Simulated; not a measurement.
Relaxation of TaNi2

Theory: DFT PBEsol, scalar-relativistic, plane waves, PAW. Run with 420 eV cutoff, 18×18×18 k-mesh, Gaussian smearing of 0.10 eV, no spin polarisation.

What was changed: relaxed at 2 GPa.

Spin–orbit coupling is left out, which can shift energies with elements as heavy as these.

Input:

```yaml
crystal:
  lattice:
    - [-1.5578255984, 1.5578255984, 3.871684769]
    - [1.5578255984, -1.5578255984, 3.871684769]
    - [1.5578255984, 1.5578255984, -3.871684769]
  atoms:
    - { symbol: Ta, position: [0.0, 0.0, 0.0] }
    - { symbol: Ni, position: [0.3334249854, 0.3334249854, 0.0] }
    - { symbol: Ni, position: [0.6665750146, 0.6665750146, 0.0] }
basis:
  ecutwfc: 420
kpoints:
  mp_grid: { grid: [18, 18, 18] }
hamiltonian:
  xc: pbesol
scf:
  occupations: { method: gaussian, width: 0.1 }
output:
  forces: true
  stress: true
  eigenvalues: true
relax:
  adjacent_minimum: "off"
  f_tol: 0.008
  max_steps: 50
  cell: { stress_tol: 0.08, p_target: 2.0 }
```

F is the free energy. Steps run on the plane waves of an earlier cell, but the last one, and at times one on the way, on a freshly chosen basis, so a repeated geometry can differ a little in energy. The relaxation lowers the enthalpy F + PV at the target pressure, so F itself can rise.

Steps:

```json
{"step": "1", "F − F(1) (eV)": "0.0000", "largest force component (eV/Å)": "0.057", "V (Å³/atom)": "12.528", "P (GPa)": "4.84"}
{"step": "2", "F − F(1) (eV)": "-0.0093", "largest force component (eV/Å)": "0.006", "V (Å³/atom)": "12.685", "P (GPa)": "1.62"}
{"step": "3", "F − F(1) (eV)": "-0.0087", "largest force component (eV/Å)": "0.000", "V (Å³/atom)": "12.665", "P (GPa)": "2.00"}
{"step": "4", "F − F(1) (eV)": "-0.0089", "largest force component (eV/Å)": "0.000", "V (Å³/atom)": "12.665", "P (GPa)": "2.00"}
```

Relaxed structure:

```xyz
3
Lattice="-1.5634 1.5634 3.8863 1.5634 -1.5634 3.8863 1.5634 1.5634 -3.8863" Properties=species:S:1:pos:R:3 pbc="T T T"
Ta    0.0000    0.0000    0.0000
Ni    0.0000    0.0000    2.5898
Ni    0.0000    0.0000    5.1827
```

The structure is tetragonal, space group I4/mmm (No. 139). The conventional cell has a = 3.127 Å, b = 3.127 Å, c = 7.773 Å, α = 90.00°, β = 90.00°, γ = 90.00°. Ta (site symmetry 4/mmm) is surrounded by 10 Ni at 2.56 to 2.59 Å. Ni (site symmetry 4mm) is surrounded by 5 Ni at 2.56 to 2.59 Å and 5 Ta at 2.56 to 2.59 Å.

The run converged. The run took about 70 core-seconds.